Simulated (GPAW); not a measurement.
**MnPt3 in GPAW: convergence with bands over the usual count**

MnPt3:

```
Pt Mn
1.0
     3.90000    0.00000    0.00000
     0.00000    3.90000    0.00000
     0.00000    0.00000    3.90000
Pt Mn
3 1
Direct
  0.50000 0.50000 0.00000
  0.50000 0.00000 0.50000
  0.00000 0.50000 0.50000
  0.00000 0.00000 0.00000
```

```yaml
Program: GPAW 26.7.0
Task: convergence study
Functional: LDA
Potentials_or_basis: the program's PAW data sets (release 1.2.1) made for this functional
Cutoff: 600 eV
Basis: pw
k_mesh: 4 × 4 × 4
Occupations: fermi-dirac, width 0.05 eV
Spin: collinear spin, ferromagnetic start
Starting_moments: "[0.0, 0.0, 0.0, 4.0] μB"
```

These are the settings of the first run; the series varies bands over the usual count, with any setting tied to it.

Hardware: 1 thread of Arm Neoverse V1, on a shared host.

```csv
bands over the usual count,"energy less the tightest run, at zero smearing (meV/atom)",SCF cycles,CPU time (s),peak memory (GiB)
0.72,0.00,15,51,0.2
0.8,0.00,15,57,0.2
0.9,0.00,15,63,0.21
1,0.00,15,71,0.21
1.3,0.00,15,90,0.22
1.7,0.00,15,120,0.23
2.5,0.00,15,190,0.26
```

Against the tightest run, the energy stays within 1 meV/atom from 0.72 on. The tightest run that finished is the yardstick and may itself not be fully converged.

Caveat, for the tightest run too: the k mesh is coarse (spacing up to 0.40 Å⁻¹), so the values aren't converged. Spin-orbit coupling is left out, which matters for the levels of Pt.
